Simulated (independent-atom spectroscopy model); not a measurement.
Ba₃Zr₂S₇: microprobe k-ratios

Material: Ba₃Zr₂S₇, density 4.269 g/cm³ (from a cell in the Crystallography Open Database). Simulated microprobe data: single-scattering Monte Carlo (8000 tracks, Dirac elastic cross sections, Joy-Luo stopping), k-ratios against notional pure-element standards, absorption on the way out, no fluorescence or Coster-Kronig feeding. H to Be give no line.

Beam 10 keV at normal incidence, take-off angle 40°.

```csv
line,mass share (%),k-ratio,k / mass fraction,escaping fraction,mean depth (nm)
Ba Lα,50.3,0.431,0.86,0.96,150
Zr Lα,22.3,0.203,0.91,0.84,200
S Kα,27.4,0.289,1.05,0.82,200
```

Run: 0.57 s of CPU time on 1 thread of Intel(R) Xeon(R) Processor @ 2.60GHz (shared host), peak memory 0.87 GiB. The time includes the standards where they had not yet been cached.
